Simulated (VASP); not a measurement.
# CsSnBr3 (Pm-3m) in VASP: notebook, part 2 of 2

VASP 6.6.1. The steps go on from the part before.

## 4. Relaxation of cell and atoms, PBE

This run uses another cell than the first one, of 41.09 Å³/atom, 1.070 times its volume.

File INCAR:

```
ALGO     = Normal         # electronic algorithm
EDIFF    = 1E-7           # SCF threshold, eV
EDIFFG   = -0.005         # ionic threshold
ENCUT    = 600            # plane-wave cutoff, eV
GGA      = PE             # functional
IBRION   = 2              # ionic algorithm
ISIF     = 3              # what is computed and relaxed
ISMEAR   = 0              # smearing method
LASPH    = T              # aspherical terms in the spheres
LCHARG   = F              # write CHGCAR
LREAL    = F              # projectors in reciprocal space
LWAVE    = F              # write WAVECAR
NELM     = 80             # most SCF steps
NSW      = 90             # ionic steps
PREC     = Accurate       # precision mode
SIGMA    = 0.03           # smearing width, eV
```

File KPOINTS:

```
k-points
0
Gamma
  6 6 6
```

File POSCAR:

```
CsSnBr3                                 
1.0
    5.9006154476      0.0000000000     -0.0000000000
    0.0000000000      5.9006154476     -0.0000000000
    0.0000000000      0.0000000000      5.9006154476
  Cs              Sn              Br            
     1     1     3
Direct
     0.0000000000000000    0.0000000000000000    0.0000000000000000
     0.5000000000000000    0.5000000000000000    0.5000000000000000
     0.5000000000000000    0.0000000000000000    0.5000000000000000
     0.5000000000000000    0.5000000000000000    0.0000000000000000
     0.0000000000000000    0.5000000000000000    0.5000000000000000
```

The run is started by

```
$ cat potpaw_PBE.64/Cs_sv/POTCAR potpaw_PBE.64/Sn_d/POTCAR potpaw_PBE.64/Br/POTCAR > POTCAR
$ mpirun -np 1 vasp_std > vasp.out
```

Wall time 84 s (1 thread of Intel Xeon 6975P-C (Granite Rapids), shared host); peak memory 0.43 GiB.

It converged, with:

```yaml
Free_energy: -15.8356 eV
Relaxed_volume: 41.04 Å³/atom
Relaxed_cell: a = 5.898 Å, b = 5.898 Å, c = 5.898 Å, α = 90.00°, β = 90.00°, γ = 90.00°
Space_group_after_relaxing_to_0.05_Å: Pm-3m (No. 221)
Energy_gained_by_relaxing: 0.0 meV/atom
Ionic_steps: 2
Pressure_after_relaxing: 0.0 GPa
Band_gap_on_the_k_mesh: 0.66 eV, direct
```

Final structure:
```xyz
5
Lattice="5.8983 0.0000 0.0000 0.0000 5.8983 0.0000 0.0000 0.0000 5.8983" Properties=species:S:1:pos:R:3 pbc="T T T"
Cs    0.0000    0.0000    0.0000
Sn    2.9491    2.9491    2.9491
Br    2.9491    0.0000    2.9491
Br    2.9491    2.9491    0.0000
Br    0.0000    2.9491    2.9491
```

Levels at points of the mesh, in eV from the valence-band top:
```
           k point  band 20  band 21  band 22  band 23  band 24  band 25
(0.00, 0.00, 0.00)    -2.65    -2.65    -2.65     2.42     3.52     3.52
(0.50, 0.00, 0.00)    -2.75    -2.75    -1.87     1.59     3.82     4.37
(0.50, 0.50, 0.00)    -3.00    -2.30    -0.91     1.15     1.15     3.98
(0.50, 0.50, 0.50)    -2.29    -2.29     0.00     0.66     0.66     0.66
```

Caveat: spin-orbit coupling is left out, which moves the levels of the heavy elements. A k mesh can miss the band edges.

## 5. Relaxation of cell and atoms, PBEsol

This run uses another cell than the first one, of 39.81 Å³/atom, 1.037 times its volume.

File INCAR:

```
SYSTEM = CsSnBr3
PREC = Accurate
ENCUT = 600
EDIFF = 1E-6
ISMEAR = 0
SIGMA = 0.03
LREAL = .FALSE.
LASPH = .TRUE.
NELM = 80
ALGO = Normal
ISIF = 3
LWAVE = .FALSE.
LCHARG = .FALSE.
GGA = PS
IBRION = 2
NSW = 90
EDIFFG = -0.01
```

File KPOINTS:

```
Automatic mesh
0
G
  6 6 6
  0 0 0
```

File POSCAR:

```
CsSnBr3
1.0
    5.8390056100      0.0000000000      0.0000000000
    0.0000000000      5.8390056100      0.0000000000
    0.0000000000      0.0000000000      5.8390056100
Cs Sn Br
1 1 3
Direct
    0.0000000000      0.0000000000      0.0000000000
    0.5000000000      0.5000000000      0.5000000000
    0.5000000000      0.0000000000      0.5000000000
    0.5000000000      0.5000000000      0.0000000000
    0.0000000000      0.5000000000      0.5000000000
```

The run is started by

```
$ cat potpaw_PBE.64/Cs_sv/POTCAR potpaw_PBE.64/Sn_d/POTCAR potpaw_PBE.64/Br/POTCAR > POTCAR
$ mpirun -np 1 vasp_std > vasp.out
```

Wall time 2.2 min (1 thread of Intel Xeon 6975P-C (Granite Rapids), shared host); peak memory 0.43 GiB.

It converged, with:

```yaml
Free_energy: -16.8092 eV
Relaxed_volume: 38.40 Å³/atom
Relaxed_cell: a = 5.769 Å, b = 5.769 Å, c = 5.769 Å, α = 90.00°, β = 90.00°, γ = 90.00°
Space_group_after_relaxing_to_0.05_Å: Pm-3m (No. 221)
Energy_gained_by_relaxing: 3.6 meV/atom
Ionic_steps: 3
Pressure_after_relaxing: 0.0 GPa
Band_gap_on_the_k_mesh: 0.22 eV, direct
```

The path:
| step | energy change (eV) | largest force (eV/Å) | pressure (GPa) | volume (Å³) |
| --- | --- | --- | --- | --- |
| 1 | 0.0000 | 0.0000 | -0.77 | 199.07 |
| 2 | -0.0169 | 0.0000 | -0.19 | 193.58 |
| 3 | -0.0180 | 0.0000 | -0.02 | 191.98 |

Final structure:
```
Cs Sn Br
1.0
     5.76882    0.00000    0.00000
     0.00000    5.76882    0.00000
     0.00000    0.00000    5.76882
Cs Sn Br
1 1 3
Direct
  0.00000 0.00000 0.00000
  0.50000 0.50000 0.50000
  0.50000 0.00000 0.50000
  0.50000 0.50000 0.00000
  0.00000 0.50000 0.50000
```

Levels at points of the mesh, in eV from the valence-band top:
| k point | band 20 | band 21 | band 22 | band 23 | band 24 | band 25 |
| --- | --- | --- | --- | --- | --- | --- |
| (0.00, 0.00, 0.00) | -3.14 | -3.14 | -3.14 | 1.89 | 2.92 | 2.92 |
| (0.50, 0.00, 0.00) | -3.28 | -3.28 | -2.14 | 1.30 | 3.40 | 4.00 |
| (0.50, 0.50, 0.00) | -3.58 | -2.77 | -1.05 | 0.80 | 0.80 | 3.80 |
| (0.50, 0.50, 0.50) | -2.76 | -2.76 | 0.00 | 0.22 | 0.22 | 0.22 |

Caveat: the PAW data sets were made with another functional, which shifts forces and pressure a little; spin-orbit coupling is left out, which moves the levels of the heavy elements.

## 6. Relaxation of cell and atoms, PBEsol

INCAR: that of step 5 with these lines changed.

```diff
@@ -3,3 +3,3 @@
 ENCUT = 600
-EDIFF = 1E-6
+EDIFF = 1E-7
 ISMEAR = 0
@@ -16,2 +16,2 @@
 NSW = 90
-EDIFFG = -0.01
+EDIFFG = -0.005
```

KPOINTS is that of step 5.

File POSCAR:

```
CsSnBr3                                 
1.0
    5.7688224776     -0.0000000000      0.0000000000
   -0.0000000000      5.7688224776     -0.0000000000
   -0.0000000000     -0.0000000000      5.7688224776
  Cs              Sn              Br            
     1     1     3
Direct
     0.0000000000000000    0.0000000000000000    0.0000000000000000
     0.5000000000000000    0.5000000000000000    0.5000000000000000
     0.5000000000000000    0.0000000000000000    0.5000000000000000
     0.5000000000000000    0.5000000000000000    0.0000000000000000
     0.0000000000000000    0.5000000000000000    0.5000000000000000
```

Potentials or basis: VASP PAW PBE potentials, release 64 (Cs_sv, Sn_d, Br).

The run is started by

```
$ cat potpaw_PBE.64/Cs_sv/POTCAR potpaw_PBE.64/Sn_d/POTCAR potpaw_PBE.64/Br/POTCAR > POTCAR
$ mpirun -np 1 vasp_std > vasp.out
```

Run time: 68 s. Hardware: 1 thread of Intel Xeon 6975P-C (Granite Rapids), shared host; peak memory 0.39 GiB.

Results (log left out):

```
Free energy             : -16.8088 eV
Pressure after relaxing : 0.0 GPa
Band gap on the k mesh  : 0.22 eV, direct
```

Final structure:
```yaml
crystal:
  lattice:
    - [5.76882, 0.00000, 0.00000]
    - [0.00000, 5.76882, 0.00000]
    - [0.00000, 0.00000, 5.76882]
  atoms:
    - { symbol: Cs, position: [0.00000, 0.00000, 0.00000] }
    - { symbol: Sn, position: [0.50000, 0.50000, 0.50000] }
    - { symbol: Br, position: [0.50000, 0.00000, 0.50000] }
    - { symbol: Br, position: [0.50000, 0.50000, 0.00000] }
    - { symbol: Br, position: [0.00000, 0.50000, 0.50000] }
```

Levels at points of the mesh, in eV from the valence-band top:
```
           k point  band 18  band 19  band 20  band 21  band 22  band 23  band 24  band 25  band 26
(0.00, 0.00, 0.00)    -3.30    -3.30    -3.14    -3.14    -3.14     1.89     2.92     2.92     3.56
(0.50, 0.00, 0.00)    -3.49    -3.45    -3.28    -3.28    -2.14     1.30     3.40     4.00     4.04
(0.50, 0.50, 0.00)    -3.58    -3.58    -3.58    -2.77    -1.05     0.80     0.80     3.80     4.12
(0.50, 0.50, 0.50)    -3.57    -2.76    -2.76    -2.76     0.00     0.22     0.22     0.22     3.39
```

Caveat: the relaxation stopped at its first step, so nothing moved; the PAW data sets were made with another functional, which shifts forces and pressure a little; spin-orbit coupling is left out, which moves the levels of the heavy elements.
